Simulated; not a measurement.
CuO (Tenorite):

```
Cu O
1.0
     2.34185   -1.71130    0.00000
     2.34185    1.71130    0.00000
    -0.85003    0.00000    5.05787
Cu O
2 2
Direct
  0.50000 0.00000 0.50000
  0.00000 0.50000 0.00000
  0.41840 0.58160 0.75000
  0.58160 0.41840 0.25000
```

Base run:

- Program: an electronic-structure code
- Functional: PBEsol
- Potentials or basis: all-electron LAPW, scalar-relativistic
- Cutoff: 439 eV
- Density cutoff: 1757 eV
- Basis error allowed: 0.001 eV/atom
- k mesh: 10 × 10 × 5
- Occupations: fermi-dirac, width 0.05 eV
- Spin: no spin polarisation

Its results: pressure -2.7 GPa; largest force 0.358 eV/Å.

Q: The run is repeated on the same cell with these changes: potentials or basis from all-electron LAPW, scalar-relativistic to all-electron LAPW, non-relativistic; basis error allowed from 0.001 eV/atom to 0.002 eV/atom. What comes out?

A: Pressure -0.5 GPa; largest force 0.239 eV/Å.

Caveats: the run has no spin polarisation.

Not every run made on this cell is shown here.

Wall-clock times with 4 atoms in the input: PBEsol band structure, 42 s; PBEsol single point, 46 s. They ran on 2 threads of Arm Neoverse V2. This isn't a like-for-like benchmark. The hosts were shared, and the program was a development build.
